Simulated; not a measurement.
Cu2S:

```
Cu S
1.0
     0.00000    2.77648    2.77648
     2.77648    0.00000    2.77648
     2.77648    2.77648    0.00000
Cu S
2 1
Cartesian
  1.3882 1.3882 1.3882
  4.1647 4.1647 4.1647
  0.0000 0.0000 0.0000
```

The cell comes from a database or a generator and needn't be the stable form of this composition.

| Property | Result |
| --- | --- |
| Program | unnamed code |
| Task | relaxation of cell and atoms |
| Functional | LDA |
| Potentials or basis | JTH PAW LDA |
| Cutoff | 1350 eV |
| Density cutoff | 6750 eV |
| k mesh | 8 × 8 × 8 |
| Occupations | fermi-dirac, width 0.1 eV |
| Spin | collinear spin, antiferromagnetic start |
| Starting moments | [0.6, -0.6, 0.0] μB |

At the start: volume 14.27 Å³/atom.

How do energy, volume and symmetry change on relaxing?

It ends after 6 steps and the volume is 13.22 Å³/atom (-7.3 %); space group Fm-3m (No. 225, to 0.05 Å); moment 0.00 μB per cell.

Step by step:
```tsv
step	energy change (eV)	largest force (eV/Å)	volume (Å³)
1	0.0000	0.0000	42.81
2	-0.0666	0.0000	41.17
3	-0.0883	0.0000	39.41
4	-0.0889	0.0000	39.68
5	-0.0889	0.0000	39.66
6	-0.0883	0.0000	39.66
```

Final structure:
```xyz
3
Lattice="0.0000 2.7067 2.7067 2.7067 0.0000 2.7067 2.7067 2.7067 0.0000" Properties=species:S:1:pos:R:3 pbc="T T T"
Cu    1.3534    1.3534    1.3534
Cu    4.0601    4.0601    4.0601
S     0.0000    0.0000    0.0000
```

Caveat: the plane-wave basis is chosen anew once the cell has moved, so the energies of steps on either side of that aren't comparable; the starting moments weren't kept.

Time and hardware: a run of the LDA cell relaxation behind this (3 atoms in its input) took 2.5 min on 2 threads of AMD EPYC 7R43 (Zen 3). The command was `dft run input.yaml --threads 2 --pin off --max-ram 5120MiB --backend cpu --events-out ev --progress --plain --runs-dir out`. The host was shared with other jobs. The program was a development build.
